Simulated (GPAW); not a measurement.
# NbW (Cmmm) in GPAW: a series of runs

One crystal, NbW, is run at these levels: LDA; tasks: band structure, equation of state.

All numbers are computed with GPAW 26.7.0; they aren't measurements. Logs are shortened: lines on timing, memory, paths and dates and some standing lists are left out, and cuts for length are marked. The log counts tension as positive stress, the text compression.

## (1) Starting point

The structure is orthorhombic, space group Cmmm (No. 65). Conventional cell: a = 3.235 Å, b = 4.547 Å, c = 4.598 Å, α = 90.00°, β = 90.00°, γ = 90.00°. Around W (site symmetry mmm) lie 4 W at 2.79 Å and 4 Nb at 2.81 Å. Nb (site symmetry mmm) has 4 Nb at 2.79 Å and 4 W at 2.81 Å as nearest neighbours.

The cell comes from a database or a generator and needn't be the stable form of this composition.

## (2) Band structure, LDA

The input, run.py:

```python
from ase import Atoms
from ase.dft.bandgap import bandgap
from ase.io import write
from ase.units import GPa
from gpaw import GPAW, PW

atoms = Atoms(['W', 'Nb'],
              cell=[[1.61742925, -2.2736268592, 0.0],
                    [1.61742925, 2.2736268592, 0.0],
                    [0.0, 0.0, 4.5984946638]],
              scaled_positions=[[0.5, 0.5, 0.5],
                                [0.0, 0.0, 0.0]],
              pbc=True)

calc = GPAW(mode=PW(600),
            xc='LDA',
            kpts={'size': (8, 8, 5), 'gamma': True},
            occupations={'name': 'fermi-dirac', 'width': 0.05},
            nbands=26,
            convergence={'density': 1e-05, 'energy': 1e-05},
            maxiter=150,
            txt='gpaw.txt')
atoms.calc = calc
energy = atoms.get_potential_energy()
forces = atoms.get_forces()
stress = atoms.get_stress()
calc.write('gs.gpw')
write('result.traj', atoms)
print(f'Energy: {energy:.6f} eV')
print('Forces (eV/A):')
print(forces.round(4))
print('Stress (GPa):', (stress / GPa).round(3))
print('Fermi level:', round(calc.get_fermi_level(), 4), 'eV')
print(f'Gap: {bandgap(calc)[0]:.4f} eV, direct: {bandgap(calc, direct=True)[0]:.4f} eV')

path = atoms.cell.bandpath('GXSRAZGYX1A1TY,ZT', npoints=80, eps=1e-4)
bs_calc = calc.fixed_density(kpts=path, symmetry='off', nbands=38,
                             convergence={'bands': 'CBM+6.0', 'eigenstates': 1e-6}, txt='bands.txt')
bs = bs_calc.band_structure()
bs.write('bs.json')
print(f'Gap on the path: {bandgap(bs_calc)[0]:.4f} eV')
```

Potentials or basis: the program's PAW data sets (release 1.2.1) made for this functional, pw.

Launch:

```console
> OMP_NUM_THREADS=1 python run.py
```

gpaw.txt:

```text
__  _  _
 | _ |_)|_||  |
 |__||  | ||/\| - 26.7.0

Input parameters:
  mode=PW(ecut=600.0),
  convergence={'density': 1e-05, 'energy': 1e-05},
  kpts=MonkhorstPack(size=(8, 8, 5), gamma=True),
  maxiter=150,
  nbands=26,
  occupations=Occupations(name='fermi-dirac', width=0.05),
  xc=XC(name='LDA')

Diagonalizing LCAO Hamiltonian
Converting LCAO to pw mode

           W

       Nb

Atoms  # Å, Bohr magnetons
|   | symbol |        x |        y |        z |    initial magnetic moments |
|---|--------|----------|----------|----------|-----------------------------|
| 0 |      W | 1.617429 | 0.000000 | 2.299247 | ( 0.0000,  0.0000,  0.0000) |
| 1 |     Nb | 0.000000 | 0.000000 | 0.000000 | ( 0.0000,  0.0000,  0.0000) |

Unit cell  # Å
| periodic |        x |         y |        z |  lengths |     angles |
|----------|----------|-----------|----------|----------|------------|
|      yes | 1.617429 | -2.273627 | 0.000000 | 2.790243 |  90.000000 |
|      yes | 1.617429 |  2.273627 | 0.000000 | 2.790243 |  90.000000 |
|      yes | 0.000000 |  0.000000 | 4.598495 | 4.598495 | 109.144873 |

Number of symmetries: 8
Symmetry operations  # r_c * U_cc + t_c -> r_c
|   | kind |            matrix            |
|---|------|------------------------------|
| 0 |  E   |  1, 0, 0,  0, 1, 0,  0, 0, 1 |
| 1 |  σ   |  1, 0, 0,  0, 1, 0,  0, 0,-1 |
| 2 |  σ   |  0, 1, 0,  1, 0, 0,  0, 0, 1 |
| 3 |  C2  |  0, 1, 0,  1, 0, 0,  0, 0,-1 |
| 4 |  σ   |  0,-1, 0, -1, 0, 0,  0, 0, 1 |
| 5 |  C2  |  0,-1, 0, -1, 0, 0,  0, 0,-1 |
| 6 |  C2  | -1, 0, 0,  0,-1, 0,  0, 0, 1 |
| 7 |  i   | -1, 0, 0,  0,-1, 0,  0, 0,-1 |

BZ-sampling:
  Number of BZ points: 320
  Number of IBZ points: 63

  Monkhorst-Pack size: [8, 8, 5]
  Monkhorst-Pack shift: [0.0625, 0.0625, 0.0]

K-points  # in reciprocal-cell coordinates
|     |                                coordinates |     weight |
|-----|--------------------------------------------|------------|
|   0 | (  0.00000000,   0.00000000,   0.00000000) | 0.00312500 |
|   1 | (  0.00000000,   0.00000000,   0.20000000) | 0.00625000 |
|   2 | (  0.00000000,   0.00000000,   0.40000000) | 0.00625000 |
|   3 | (  0.12500000,  -0.12500000,   0.00000000) | 0.00625000 |
|   4 | (  0.12500000,  -0.12500000,   0.20000000) | 0.01250000 |
|   5 | (  0.12500000,  -0.12500000,   0.40000000) | 0.01250000 |
|   6 | (  0.12500000,   0.00000000,   0.00000000) | 0.01250000 |
|   7 | (  0.12500000,   0.00000000,   0.20000000) | 0.02500000 |
|   8 | (  0.12500000,   0.00000000,   0.40000000) | 0.02500000 |
|   9 | (  0.12500000,   0.12500000,   0.00000000) | 0.00625000 |
| ... |                                            |            |
|  62 | (  0.50000000,   0.50000000,   0.40000000) | 0.00625000 |

Plane wave coefficients: 1144
Cutoff: 600.0 eV

Spin-components: 1 (collinear spins)
Bands:           26
Projectors:      12
Spin-degeneracy: 2
Datatype:        complex128

Parallelization:
  kpt:    1
  domain: 1
  band:   1

Density:
  Valence electrons: 27.0
  Components: 1
  Grid points: [16 16 27]
  Charge: 0.0  # |e|

Potential:
  Grid points: [16 16 27]

species:
  W:
    name:    Tungsten
    Z:       74.0
    valence: 14
    core:    60
    charge:  0.0  # [|e|]
    compensation charges:
      type: gauss
      rc: 0.40  # [Å]
      lmax: 2
    cutoffs:
      filter: 2.36  # [Å]
      core: 3.02  # [Å]
    projectors
    | kind |    occ | energy [eV] | rcut [Å] |
    |------|--------|-------------|----------|
    |   5s |  2.000 |     -79.053 |    1.344 |
    |   6s |  2.000 |      -5.886 |    1.344 |
    |   5p |  6.000 |     -43.417 |    1.355 |
    |   6p |  0.000 |      -1.469 |    1.355 |
    |   5d |  4.000 |      -4.693 |    1.228 |
    |    d |        |      22.518 |    1.228 |

    Using partial waves for W as LCAO basis

  Nb:
    name:    Niobium
    Z:       41.0
    valence: 13
    core:    28
    charge:  0.0  # [|e|]
    compensation charges:
      type: gauss
      rc: 0.40  # [Å]
      lmax: 2
    cutoffs:
      filter: 2.35  # [Å]
      core: 1.51  # [Å]
    projectors
    | kind |    occ | energy [eV] | rcut [Å] |
    |------|--------|-------------|----------|
    |   4s |  2.000 |     -58.430 |    1.323 |
    |   5s |  1.000 |      -4.193 |    1.323 |
    |   4p |  6.000 |     -34.616 |    1.323 |
    |   5p |  0.000 |      -1.221 |    1.323 |
    |   4d |  4.000 |      -3.208 |    1.244 |
    |    d |        |      24.003 |    1.244 |

    Using partial waves for Nb as LCAO basis

Reference energy: -542311.636272  # eV

eigensolver:
  PPCG
  Converge bands: occupied
  niter=2

density mixing:
  MSR1-Mixer
  Pratt-step length: 0.05
  Maximum mixing coefficient: 0.75
  Old densities: 10
  SVD Regularization: 0.005
  Good broyden scale: 1.0
  Trust region scale: 1.0
  Backstep threshold: 4.0
  History deletion threshold: 6.0
  Fourier metric: weight=20.0, sigma=0.015

occupation numbers:
  Fermi-Dirac:
    width: 0.0500  # eV

poisson solver:
  ecut: 4800.0  # eV

xc functional:
  name: None

convergence criteria:
- Maximum integral of absolute [dens]ity change: 1e-05 electrons / valence electron
- Maximum [total energy] change in last 3 cyles: 1e-05 eV / valence electron
- Maximum integral of absolute [eigenst]ate change: 4e-08 eV^2 / valence electron
maximum number of iterations: 150

SCF iterations
|iter     | |      energy | eigst |  dens |
|---------|-|-------------|-------|-------|
|iter:   1| |  -25.449837 | -0.00 |       |
|iter:   2| |  -25.142809 | -2.42 | -1.11 |
|iter:   3| |  -24.471448 | -1.82 | -1.16 |
|iter:   4| |  -24.309627 | -2.18 | -1.47 |
|iter:   5| |  -24.309295 | -4.03 | -2.06 |
|iter:   6| |  -24.308766 | -4.40 | -2.28 |
|iter:   7| |  -24.308772 | -6.28 | -3.43 |
|iter:   8| |  -24.308774c| -7.55c| -3.97 |
|iter:   9| |  -24.308774c| -7.87c| -4.73 |
|iter:  10| |  -24.308774c| -8.78c| -5.30c|

Converged in 10 steps
Energy contributions relative to reference atoms: (reference = -542311.636272)

Energy contributions:
  Kinetic:          -2.139004
  Coulomb:          -4.644685
  Zero:             -0.121216
  External:          0.000000
  Xc:              -17.398315
  Entropy:          -0.011107
  Spinorbit:         0.000000
  ----------------------------
  Free energy:     -24.314328
  Extrapolated:    -24.308774

dipole moment: (-11.860659, -0.000000, -16.860452)  # |e|*Ang

Fermi level: 12.315
Eigenvalues  # (at kpt = [0.000, 0.000, 0.000])
| band index |      eig [eV] | occ [0-2] |
|------------|---------------|-----------|
|          0 |       -60.994 |     2.000 |
|        ... |               |           |
|          6 |       -17.464 |     2.000 |
|          7 |       -17.241 |     2.000 |
|          8 |         4.725 |     2.000 |
|          9 |         7.834 |     2.000 |
|         10 |         9.899 |     2.000 |
|         11 |        12.125 |     1.956 |
|         12 |        12.164 |     1.908 |
|         13 |        12.236 |     1.662 |
|         14 |        14.108 |     0.000 |
|         15 |        15.020 |     0.000 |
|         16 |        15.166 |     0.000 |
|         17 |        15.654 |     0.000 |
|         18 |        16.310 |     0.000 |
|         19 |        18.789 |     0.000 |
|         20 |        24.050 |     0.000 |
|         21 |        24.388 |     0.000 |
|        ... |               |           |
|         25 |        34.794 |     0.000 |

No gap
No difference between direct/indirect transitions

Forces  # eV/Ang
|        x |       y |       z |
|----------|---------|---------|
|  0.00000 | 0.00000 | 0.00000 |  # W    0
| -0.00000 | 0.00000 | 0.00000 |  # Nb   1

Stress tensor  # eV/Ang^3
|        x |        y |        z |
|----------|----------|----------|
| 0.073372 | 0.000000 | 0.000000 |
| 0.000000 | 0.075815 | 0.000000 |
| 0.000000 | 0.000000 | 0.073852 |

# Writing to gs.gpw (mode='')
```

stdout:

```text
Energy: -24.308774 eV
Forces (eV/A):
[[ 0.  0.  0.]
 [-0.  0.  0.]]
Stress (GPa): [11.756 12.147 11.832  0.     0.     0.   ]
Fermi level: 12.3152 eV
Gap: 0.0000 eV, direct: 0.0000 eV
Gap on the path: 0.0000 eV
```

It took 42 s on 1 thread of Arm Neoverse V2, shared host; peak memory 0.28 GiB.

Results:

```
Free energy             : -24.3143 eV
Pressure                : -11.9 GPa
Band gap along the path : none (metal or under the smearing width)
```

Levels at the corners of the path, in eV from the Fermi level:
```
point  band 10  band 11  band 12  band 13  band 14  band 15  band 16  band 17
    Γ    -4.48    -2.42    -0.19    -0.15    -0.08     1.79     2.70     2.85
    X    -3.60    -3.33    -2.33     0.15     2.79     2.97     3.33     3.80
    S    -2.77    -2.19    -1.88    -1.04    -0.89     2.32     3.04     3.35
    R    -4.34    -2.50    -2.10     1.49     2.24     2.86     2.87     3.69
    A    -2.25    -2.17    -2.09    -1.98    -1.86     3.37     3.38     3.78
    Z    -4.32    -1.82    -1.04    -0.96    -0.48     2.07     2.16     2.77
    Γ    -4.48    -2.42    -0.19    -0.15    -0.08     1.79     2.70     2.85
    Y    -4.46    -4.38    -2.29     1.90     2.90     3.70     5.55     5.63
   X1    -3.60    -3.33    -2.33     0.15     2.79     2.97     3.33     3.80
   A1    -2.25    -2.17    -2.09    -1.98    -1.86     3.37     3.38     3.78
    T    -3.22    -2.54    -2.29     0.06     0.63     0.73     1.74     5.82
    Y    -4.46    -4.38    -2.29     1.90     2.90     3.70     5.55     5.63
    Z    -4.32    -1.82    -1.04    -0.96    -0.48     2.07     2.16     2.77
    T    -3.22    -2.54    -2.29     0.06     0.63     0.73     1.74     5.82
```

Caveat: spin-orbit coupling is left out, which moves the levels of the heavy elements.

## (3) Equation of state, LDA

The input, run.py:

```python
from ase import Atoms
from ase.eos import EquationOfState
from ase.io import Trajectory
from ase.units import GPa
from gpaw import GPAW, PW

atoms = Atoms(['W', 'Nb'],
              cell=[[1.61742925, -2.2736268592, 0.0],
                    [1.61742925, 2.2736268592, 0.0],
                    [0.0, 0.0, 4.5984946638]],
              scaled_positions=[[0.5, 0.5, 0.5],
                                [0.0, 0.0, 0.0]],
              pbc=True)

traj = Trajectory('eos.traj', 'w')
volumes, energies = [], []
for x in [0.94, 0.96, 0.98, 1.0, 1.02, 1.04, 1.06]:
    a = atoms.copy()
    a.set_cell(atoms.cell * x**(1 / 3), scale_atoms=True)
    calc = GPAW(mode=PW(600),
                xc='LDA',
                kpts={'size': (8, 8, 5), 'gamma': True},
                occupations={'name': 'fermi-dirac', 'width': 0.05},
                nbands=26,
                convergence={'density': 1e-05, 'energy': 1e-05},
                maxiter=150,
                txt=f'eos-{x:.2f}.txt')
    a.calc = calc
    energies.append(a.get_potential_energy(force_consistent=True))
    volumes.append(a.get_volume())
    p = -a.get_stress()[:3].mean() / GPa
    calc.write(f'eos-{x:.2f}.gpw')
    traj.write(a)
    print(f'{x:.2f} {volumes[-1]:10.4f} A^3 {energies[-1]:14.6f} eV {p:9.3f} GPa', flush=True)

v0, e0, B = EquationOfState(volumes, energies, eos='birchmurnaghan').fit()
print(f'V0 = {v0:.4f} A^3, E0 = {e0:.6f} eV, B0 = {B / GPa:.2f} GPa')
```

Potentials or basis: the program's PAW data sets (release 1.2.1) made for this functional, pw.

Launch:

```console
> OMP_NUM_THREADS=1 python run.py
```

Wall time 3 min (1 thread of Arm Neoverse V2, shared host); peak memory 0.32 GiB.

The run converged. Its results:

```
Equilibrium volume                        : 16.08 Å³/atom
Bulk modulus at fixed shape and positions : 260 GPa
Pressure derivative of the bulk modulus   : 4.0
```

Energy against volume, from the lowest point:
| volume (Å³/atom) | energy (meV/atom) |
| --- | --- |
| 15.896 | 0.61 |
| 16.234 | 0.00 |
| 16.572 | 10.41 |
| 16.911 | 30.79 |
| 17.249 | 60.14 |
| 17.587 | 97.60 |
| 17.925 | 142.34 |

Caveat: the cell was scaled at fixed shape and fractional positions, which overstates the stiffness of a crystal with free parameters, most of all of layers and chains.
